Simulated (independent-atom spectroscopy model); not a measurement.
Calculated for a thin film: kinematic factor at the mean atomic weight, Rutherford cross section in the laboratory frame with L'Ecuyer screening, area = atoms × cross section. Energy loss, isotope splitting and nuclear resonances are left out, resolution is ideal, and atoms about as light as the ion give no peak. Conditions: 3 MeV ⁷Li ions, scattering angle 165°.

**Question.** Which composition gives this spectrum?

| energy (keV) | relative intensity |
| --- | --- |
| 471 | 7.8 |
| 1940 | 100.0 |
| 2188 | 86.7 |

In this model the signal per atom, relative to the largest, is 0.0298 for the peak at 471, 0.577 for the peak at 1940, 1.00 for the peak at 2188.

A. SrCu₂O₃
B. Sr₂CuO₄
C. Sr₂Cu₃O₅
D. SrCu₂O₂

**Answer.** A. Assignments: 471 O, 1940 Cu, 2188 Sr. Intensity over signal per atom gives O 7.8/0.0298 ≈ 260, Cu 100.0/0.577 ≈ 170, Sr 86.7/1.00 ≈ 87, in the ratio 3 : 2 : 1.
